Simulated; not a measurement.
Runs of the program on MnS. Symmetry: F-43m, No. 216, cubic system. Conventional cell: a = 4.947 Å, b = 4.947 Å, c = 4.947 Å, α = 90.00°, β = 90.00°, γ = 90.00°. Around Mn (site symmetry -43m) lie 4 S at 2.14 Å. S (site symmetry -43m) is surrounded by 4 Mn at 2.14 Å. The cell is a database's computed one.

```tsv
task	level	spin	U	cell	cutoff (eV)	smearing	hubbard projectors	double counting	gap on the mesh (eV)	pressure (GPa)	moment (μB)	relaxed volume (Å³/atom)
single point	PBE	collinear, ferromagnetic start	-	as given	420	gaussian 0.05 eV	-	-	none	2.9	0.24	-
single point	PBE	collinear, ferromagnetic start	-	as given	420	gaussian 0.03 eV	-	-	none	2.9	0.23	-
relaxation of cell and atoms	revPBE+D4	collinear, ferromagnetic start	-	relaxed	420	fermi-dirac 0.05 eV	-	-	-	0.0	0.19	(b)
electron localisation function	r2SCAN+D3(BJ)+U	collinear, program default start	Mn d U = 4 eV	as given	500	tetrahedron	ortho-atomic (the default)	fll (the default)	none	63.0	4.89	-
relaxation of cell and atoms	RPBE+D4	collinear, ferromagnetic start	-	relaxed	420	fermi-dirac 0.05 eV	-	-	-	0.0	0.18	(a)
```

Alike in all rows: potentials or basis built-in PAW; k mesh 9 × 9 × 9.

Question: Estimate the missing entries.

Answer: (a) 14.61; (b) 14.67.

Caveats: the moment fell far below its start of 4 μB, so a state of higher moment may lie lower in energy (some runs); the starting moments weren't kept (some runs); the PAW data sets come from PBE, with cores solved anew for the run's functional, which leaves a small shift of forces and pressure (some runs); semilocal functionals often make such compounds metallic where correlation or magnetic order opens a gap, which also shifts bond lengths (some runs); the plane-wave basis is chosen anew once the cell has moved, so the energies of steps on either side of that aren't comparable (some runs); the magnetic or orbital state may not be the lowest (some runs); the pressure on the cell as given is tens of GPa (some runs).

A gap of «none» marks a metal or a gap under the smearing width.

Timing: 5 timed runs behind this (inputs of 2 atoms) needed 17 to 79 s of wall time each (median 26 s), on 2 threads of Intel Xeon at 2.5 GHz (Skylake/Cascade Lake). Of these: PBE single point (2 runs), 17 to 18 s each; RPBE+D4 cell relaxation, 77 s; revPBE+D4 cell relaxation, 79 s. Launch command: `dft run input.yaml --threads 2 --pin off --max-ram 5632MiB --backend cpu --events-out ev --progress --plain --runs-dir out`. This isn't a like-for-like benchmark. The hosts were shared, so the times are rough. The program was a development build.
